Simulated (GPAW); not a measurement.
Crystal: YSb.

```
Sb Y
1.0
     0.00000    3.09500    3.09500
     3.09500    0.00000    3.09500
     3.09500    3.09500    0.00000
Sb Y
1 1
Direct
  0.00000 0.00000 0.00000
  0.50000 0.50000 0.50000
```

Base run:

- Program: GPAW 26.7.0
- Functional: PBEsol
- Potentials or basis: PAW data sets generated in the run's folder for this functional
- Cutoff: 600 eV
- Basis: pw
- k mesh: 8 × 8 × 8
- Occupations: fermi-dirac, width 0.05 eV
- Spin: no spin polarisation

Its results: pressure -2.3 GPa.

Question: The run is repeated on the same cell with these changes: functional from PBEsol to BLYP. What comes out?

Answer: Pressure 3.2 GPa.

BLYP binds less tightly than PBEsol, so the same cell stands under more pressure.

Not every run made on this cell is shown here.

Run times: of two timed runs behind this (inputs of 2 atoms), the shorter took 57 s of wall time and the longer 82 s, on one thread of Arm Neoverse V1 or Intel Xeon Platinum 8488C (Sapphire Rapids). The hosts were shared, so the times are rough.
